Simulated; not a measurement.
**Pressure against volume: Ra**

```
Ra
1.0
    -2.57400    2.57400    2.57400
     2.57400   -2.57400    2.57400
     2.57400    2.57400   -2.57400
Ra
1
Direct
  0.00000 0.00000 0.00000
```

The conventional cell has a = 5.148 Å, b = 5.148 Å, c = 5.148 Å, α = 90.00°, β = 90.00°, γ = 90.00°. Ra (atom 1) is surrounded by 8 Ra at 4.46 Å.

The cell is COD entry 1509139, as deposited and not checked against the literature; nothing was relaxed.

Spin–orbit coupling is left out, though it moves levels of the heavy atoms by tenths of an eV or more.

Method: DFT, PBE, all-electron LAPW, scalar-relativistic.

For LAPW: a Γ-centred 11×11×11 k mesh, Fermi–Dirac smearing of 0.03 eV, basis error target 0.25 meV/atom, no spin polarisation.

The cell above is scaled evenly, with fractional coordinates and shape held.

(1) Estimate the equilibrium volume and bulk modulus that all-electron LAPW gives for this fixed shape.

Results:

(1) V0 = 70.50 Å³/atom, B0 = 8 GPa, B0′ = 3.9, from a third-order Birch–Murnaghan fit to these pressures:
```csv
V/V(cell),V (Å³/atom),"P, LAPW (GPa)"
0.9405,64.157,0.88
0.9800,66.852,0.46
1.0000,68.216,0.27
1.0200,69.580,0.10
1.0600,72.309,-0.19
```

Time and hardware: 5 timed runs behind this needed 6.3 to 14 s of wall time each (median 7.9 s), on one thread (processor not recorded). The program was a development build.
